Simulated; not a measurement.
# GaCl3: a short molecular-dynamics run

Aim: set GaCl3 (a database structure, 8 atoms, not relaxed) in motion for 40 steps of 1 fs at constant energy, with velocities drawn for 1200 K, and see how temperature, energy and positions respond.

All numbers below are computed with an electronic-structure code (DFT PBE, plane waves, PAW, scalar-relativistic, no spin polarisation).

The cell holds 8 atoms (Cl6Ga2): a = 6.818 Å, b = 6.850 Å, c = 6.891 Å, α = 118.63°, β = 60.35°, γ = 119.84°.

Coordinates:

```cif
data_structure
_symmetry_space_group_name_H-M 'P 1'
_symmetry_Int_Tables_number 1
_cell_length_a 6.8182
_cell_length_b 6.8504
_cell_length_c 6.8908
_cell_angle_alpha 118.633
_cell_angle_beta 60.348
_cell_angle_gamma 119.844
_cell_volume 230.73
loop_
_atom_site_label
_atom_site_type_symbol
_atom_site_fract_x
_atom_site_fract_y
_atom_site_fract_z
_atom_site_occupancy
Cl1 Cl 0.73690 0.00000 0.00000 1
Cl2 Cl 0.26310 0.00000 0.00000 1
Cl3 Cl 0.30765 0.17440 0.55910 1
Cl4 Cl 0.69235 0.82560 0.44090 1
Cl5 Cl 0.17873 0.55276 0.19530 1
Cl6 Cl 0.82127 0.44724 0.80470 1
Ga1 Ga 0.34131 0.91264 0.23002 1
Ga2 Ga 0.65869 0.08736 0.76998 1
```

The structure above is the start of the run; the results belong to its end.

| quantity | value |
| --- | --- |
| length | 40 steps of 1 fs |
| temperature, first and last step | 1200 and 610 K |
| temperature, second half | mean 777 K, from 610 to 947 K |
| potential energy, second half | +48 meV/atom from the start |
| largest change of the total energy | 0.02 meV/atom |
| mean square displacement, second half | Cl 0.054, Ga 0.028 Å² |

In words: The temperature starts at 1200 K and averages 777 K in the second half, where it still falls, from 947 to 610 K. The total energy strays from its start by at most 0.02 meV/atom, under 0.1 % of the mean kinetic energy, which is good for a step of 1 fs. The farthest move is 0.36 Å, against a mean nearest distance of 2.1 Å at the start: no atom has changed site so far. 40 fs on 8 atoms is far too short and small for converged averages.

**Question.** Which input and command would start the first run of this session?

The input that was used; it is not the only one that fits:

input.yaml

```yaml
crystal:
  lattice:
    - [-2.9e-07, 6.818209, -2.1e-07]
    - [5.94193714, -3.40910425, 1.0e-07]
    - [-1.85104214, 3.40910425, -5.6951791]
  atoms:
    - { symbol: Cl, position: [0.7369, 0.0, 0.0] }
    - { symbol: Cl, position: [0.2631, 0.0, 0.0] }
    - { symbol: Cl, position: [0.30765, 0.1744, 0.5591] }
    - { symbol: Cl, position: [0.69235, 0.8256, 0.4409] }
    - { symbol: Cl, position: [0.17873, 0.55276, 0.1953] }
    - { symbol: Cl, position: [0.82127, 0.44724, 0.8047] }
    - { symbol: Ga, position: [0.34131, 0.91264, 0.23002] }
    - { symbol: Ga, position: [0.65869, 0.08736, 0.76998] }
kpoints:
  mp_grid: { grid: [3, 3, 3] }
magnetization:
  spin_polarized: false
scf:
  occupations: { method: gaussian, width: 0.1 }
hamiltonian:
  pseudopotentials: { kind: paw }
  xc: pbe
basis:
  ecutwfc: 420
md:
  timestep: 1.0
  n_steps: 40
  ensemble: nve
  temperature: 1200.0
  initial_velocities: maxwell_boltzmann
  seed: 436913
```

Started as:

```
$ dft run input.yaml --threads 2 --pin off --max-ram 2560MiB --backend cpu --events-out ev --progress --plain --runs-dir out
```

Cost: the run behind this (8 atoms in its input) took 4 min on 2 threads of Arm Neoverse N1, with a peak memory of 0.57 GiB. The host was shared, so the time is rough. The program was a development build.
